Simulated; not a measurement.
Y2BiO2:

```
CELL_PARAMETERS angstrom
-1.93561 1.93561 6.73631
1.93561 -1.93561 6.73631
1.93561 1.93561 -6.73631
ATOMIC_POSITIONS crystal
Bi 0.00000 0.00000 0.00000
Y 0.33158 0.33158 0.00000
Y 0.66842 0.66842 0.00000
O 0.25000 0.75000 0.50000
O 0.75000 0.25000 0.50000
```

The cell comes from a database or a generator and needn't be the stable form of this composition.

Base run:

| Property | Result |
| --- | --- |
| Program | unnamed code |
| Functional | LDA |
| Potentials or basis | built-in PAW |
| Cutoff | 420 eV (not typed: the program's choice for these potentials) |
| k mesh | 10 × 10 × 10 |
| Occupations | fermi-dirac, width 0.05 eV |
| Spin | no spin polarisation |
| Hubbard terms | Y d U = 4 eV |

Its results: band gap on the k mesh none (metal or under the smearing width); pressure -0.4 GPa; largest force 0.123 eV/Å.

Q: The run is repeated on the same cell with these changes: hubbard terms from Y d U = 4 eV to Y d U = 1 eV. What comes out?

A: Band gap on the k mesh none (metal or under the smearing width); pressure -4.1 GPa; largest force 0.400 eV/Å.

Caveats: spin-orbit coupling is left out, which moves the levels of the heavy elements; an odd number of electrons without spin polarisation forces a metal; a magnetic or distorted state may lie lower; U without spin polarisation on a metal has little footing; the PAW data sets come from PBE, with cores solved anew for the run's functional, which leaves a small shift of forces and pressure; the density of states is complete only up to the lowest level of the last band computed.

Of two timed runs behind this (inputs of 5 atoms), the shorter took 37 s of wall time and the longer 45 s, on 2 threads of Arm Neoverse V2. Launch command: `dft run input.yaml --threads 2 --pin off --max-ram 5632MiB --backend cpu --events-out ev --progress --plain --runs-dir out`. The hosts were shared, and the program was a development build.
